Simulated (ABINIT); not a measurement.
Set up this calculation in ABINIT 10.8.3 (patched build), as the native input.

```yaml
Task: equation of state
Functional: PBE
Potentials_or_basis: JTH PAW PBE v2.0
Cutoff: 517 eV
k_mesh: 8 × 8 × 8
Occupations: fermi-dirac, width 0.05 eV
Spin: no spin polarisation
Fine-grid_cutoff: 1034.03 eV
Exchange_and_correlation_inside_the_PAW_spheres: full angular mesh (pawxcdev 0, this build's default; the released program takes 1)
```

Crystal: MgSe.

```
Se Mg
1.0
     0.00000    2.96893    2.96893
     2.96893    0.00000    2.96893
     2.96893    2.96893    0.00000
Se Mg
1 1
Cartesian
  4.4534 4.4534 4.4534
  0.0000 0.0000 0.0000
```

The cell comes from a database or a generator and needn't be the stable form of this composition.

One way to write it, as run:

run.abi

```
# Datasets: one volume each
ndtset 7
getwfk -1
scalecart1 3*0.9795861087
scalecart2 3*0.9864848297
scalecart3 3*0.9932883884
scalecart4 3*1.0000000000
scalecart5 3*1.0066227096
scalecart6 3*1.0131594038
scalecart7 3*1.0196128224

# Pseudopotentials
pp_dirpath "./"
pseudos "Se.GGA_PBE-JTH.xml, Mg.GGA_PBE-JTH.xml"

# Structure
acell 4.1986978108 4.1986978108 4.1986978108 Angstrom
rprim
     0.0000000000     0.7071067812     0.7071067812
     0.7071067812     0.0000000000     0.7071067812
     0.7071067812     0.7071067812     0.0000000000
ntypat 2
znucl 34 12
natom 2
typat 1 2
xred
     0.7500000000     0.7500000000     0.7500000000
     0.0000000000     0.0000000000     0.0000000000

# Plane-wave basis
ecut 19.0
pawecutdg 38.0

# k points
kptopt 1
ngkpt 8 8 8
nshiftk 1
shiftk 0.0 0.0 0.0

# Exchange and correlation
ixc 11

# Bands and occupations
nband 12
occopt 3
tsmear 0.05 eV

# SCF cycle
nstep 100
tolvrs 1.0e-9

# Output
iomode 3
prtwf 1
prtden 0
prteig 0
prtebands 0
enunit 1
```

Potentials or basis: JTH PAW PBE v2.0.

Launch:

```bash
$ abinit run.abi > log 2>&1
```

Results of the run:

The equilibrium volume is 26.96 Å³/atom. The bulk modulus is 42 GPa and the pressure derivative of the bulk modulus is 5.9 (rough: it moves with the points fitted).

Caveat: pressures at fixed basis lie under the slope of the energies.

It took 73 s on 1 thread of Arm Neoverse V2, on a shared host, peak memory 0.14 GiB.
